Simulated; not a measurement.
**MnRh: what relativity and spin–orbit coupling change**

```
Mn Rh
1.0
     3.02749    0.00000    0.00000
     0.00000    3.02749    0.00000
     0.00000    0.00000    3.02749
Mn Rh
1 1
Cartesian
  0.0000 0.0000 0.0000
  1.5137 1.5137 1.5137
```

Atoms are numbered in the order listed.

The cell is the one relaxed in the Materials Project (mp-417), not relaxed further here; entries there can be hypothetical.

Other magnetic orders may lie lower; this is the state that the run reached.

One fixed cell is solved with PBE by LAPW (all electrons) under different relativistic treatments. Pressure is positive in compression.

The runs use a Γ-centred 11×11×11 k mesh, Fermi–Dirac smearing of 0.05 eV, basis error target 1 meV/atom, spin-polarised from start moments Mn1 4, Rh2 1 μB.

| setting | P (GPa) | lowest level at Γ above −25 eV, from the valence-band top or, without a gap, the Fermi level (eV) |
| --- | --- | --- |
| scalar-relativistic | 0.83 | -7.92 |
| non-relativistic | ? | ? |
| with spin–orbit coupling | 0.86 | -7.93 |

(1) What belongs in the row "non-relativistic", column "lowest level at Γ above −25 eV, from the valence-band top or, without a gap, the Fermi level (eV)"?

(2) What belongs in the row "non-relativistic", column "P (GPa)"?

Results:

(1) -7.35.

(2) 7.12.

Timing: 3 timed runs behind this (inputs of 2 atoms) needed 34 s to 17 min of wall time each, on one thread of AMD EPYC 9R45 (Zen 5) or Arm Neoverse N1. Launch command: `dft run input.yaml --threads 1 --pin off --max-ram 3072MiB --backend cpu --events-out ev --progress --plain --runs-dir out`. The hosts were shared, so the times are rough. The program was a development build.
